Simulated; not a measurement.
Geometry optimisation: input, command and trajectory.

```yaml
crystal:
  lattice:
    - [2.9978057728, 0.0, 0.0]
    - [0.0, 2.9978057728, 0.0]
    - [0.0, 0.0, 3.3039646602]
  atoms:
    - { symbol: In, position: [0.5, 0.5, 0.5] }
    - { symbol: Rh, position: [0.0, 0.0, 0.0] }
basis:
  ecutwfc: 420
kpoints:
  mp_grid: { grid: [16, 16, 16] }
hamiltonian:
  xc: pbesol
scf:
  occupations: { method: gaussian, width: 0.1 }
output:
  forces: true
  stress: true
  eigenvalues: true
relax:
  adjacent_minimum: "off"
  f_tol: 0.008
  max_steps: 40
  cell: { stress_tol: 0.015, fix: [a, b, gamma] }
```

```bash
dft run input.yaml --threads 1 --pin off --max-ram 2560MiB --backend cpu --events-out ev --progress --plain --runs-dir out
```

Method: DFT PBEsol, scalar-relativistic, plane waves, PAW.

Of 8 frames 7 are shown, positions in Å and forces in eV/Å; the SCF threshold varies from step to step. Steps run on the plane waves of an earlier cell, with a Pulay correction in the pressure. The basis is chosen afresh for the last frame, the zero of the energies, and at times for earlier ones too; energy and pressure can step there, also at an unchanged geometry. Where two frames share a geometry here, they differ by under 2 meV/atom and 0.3 GPa.

```xyz
2
Lattice="2.9978 0.0000 0.0000 0.0000 2.9978 0.0000 0.0000 0.0000 3.3040" Properties=species:S:1:pos:R:3:forces:R:3 pbc="T T T" step=1 free_energy_over_end_meV_per_atom=53.40 pressure_GPa=19.23
In    1.4989    1.4989    1.6520    0.0000    0.0000    0.0000
Rh    0.0000    0.0000    0.0000    0.0000    0.0000    0.0000
2
Lattice="2.9978 0.0000 0.0000 0.0000 2.9978 0.0000 0.0000 0.0000 3.4650" Properties=species:S:1:pos:R:3:forces:R:3 pbc="T T T" step=2 free_energy_over_end_meV_per_atom=4.69 pressure_GPa=7.99
In    1.4989    1.4989    1.7325    0.0000    0.0000    0.0000
Rh    0.0000    0.0000    0.0000    0.0000    0.0000    0.0000
2
Lattice="2.9978 0.0000 0.0000 0.0000 2.9978 0.0000 0.0000 0.0000 3.5194" Properties=species:S:1:pos:R:3:forces:R:3 pbc="T T T" step=3 free_energy_over_end_meV_per_atom=0.86 pressure_GPa=4.83
In    1.4989    1.4989    1.7597    0.0000    0.0000    0.0000
Rh    0.0000    0.0000    0.0000    0.0000    0.0000    0.0000
2
Lattice="2.9978 0.0000 0.0000 0.0000 2.9978 0.0000 0.0000 0.0000 3.5318" Properties=species:S:1:pos:R:3:forces:R:3 pbc="T T T" step=4 free_energy_over_end_meV_per_atom=0.77 pressure_GPa=4.16
In    1.4989    1.4989    1.7659    0.0000    0.0000    0.0000
Rh    0.0000    0.0000    0.0000    0.0000    0.0000    0.0000
2
Lattice="2.9978 0.0000 0.0000 0.0000 2.9978 0.0000 0.0000 0.0000 3.5313" Properties=species:S:1:pos:R:3:forces:R:3 pbc="T T T" step=5 free_energy_over_end_meV_per_atom=0.77 pressure_GPa=4.18
In    1.4989    1.4989    1.7657    0.0000    0.0000    0.0000
Rh    0.0000    0.0000    0.0000    0.0000    0.0000    0.0000
2
Lattice="2.9978 0.0000 0.0000 0.0000 2.9978 0.0000 0.0000 0.0000 3.5313" Properties=species:S:1:pos:R:3:forces:R:3 pbc="T T T" step=6 free_energy_over_end_meV_per_atom=0.00 pressure_GPa=4.19
In    1.4989    1.4989    1.7657    0.0000    0.0000    0.0000
Rh    0.0000    0.0000    0.0000    0.0000    0.0000    0.0000
2
Lattice="2.9978 0.0000 0.0000 0.0000 2.9978 0.0000 0.0000 0.0000 3.5323" Properties=species:S:1:pos:R:3:forces:R:3 pbc="T T T" step=8 free_energy_over_end_meV_per_atom=0.00 pressure_GPa=4.13
In    1.4989    1.4989    1.7661    0.0000    0.0000    0.0000
Rh    0.0000    0.0000    0.0000    0.0000    0.0000    0.0000
```

Time: 120 s on 1 thread of Arm Neoverse V1, on a shared host, peak memory 0.5 GiB.